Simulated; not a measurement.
The system is BPO4.

```
CELL_PARAMETERS angstrom
-2.16600 2.16600 3.32000
2.16600 -2.16600 3.32000
2.16600 2.16600 -3.32000
ATOMIC_POSITIONS crystal
P 0.00000 0.00000 0.00000
O 0.00700 0.60900 0.87800
O 0.87100 0.99300 0.60200
O 0.73100 0.12900 0.12200
O 0.39100 0.26900 0.39800
B 0.75000 0.25000 0.50000
```

Base run:

| Item | Value |
| --- | --- |
| Program | unnamed code |
| Functional | PBE |
| Potentials or basis | built-in PAW |
| Cutoff | 420 eV (not typed: the program's choice for these potentials) |
| k mesh | 9 × 9 × 9 |
| Occupations | fermi-dirac, width 0.05 eV |
| Spin | no spin polarisation |

Its results: band gap on the k mesh 7.50 eV, indirect (least direct gap 7.72 eV); pressure 8.2 GPa; largest force 1.333 eV/Å.

**Question.** The run is repeated on the same cell with these changes: functional from PBE to LDA. What comes out?

**Answer.** Band gap on the k mesh 7.27 eV, indirect (least direct gap 7.49 eV); pressure -1.2 GPa; largest force 1.332 eV/Å.

LDA binds more tightly than PBE, so the same cell stands under less pressure.

Caveats: forces of over 1 eV/Å show positions far from the minimum, so gaps and moduli don't describe the material at rest; the PAW data sets come from PBE, with cores solved anew for the run's functional, which leaves a small shift of forces and pressure (some runs).

Wall time of the runs with 6 atoms in the input: PBE band structure, 38 s; LDA band structure, 45 s. They ran on 2 threads of Intel Xeon at 2.5 GHz (Skylake/Cascade Lake). Launch command: `dft run input.yaml --threads 2 --pin off --max-ram 5632MiB --backend cpu --events-out ev --progress --plain --runs-dir out`. This isn't a like-for-like benchmark. The hosts were shared, so the times are rough. The program was a development build.
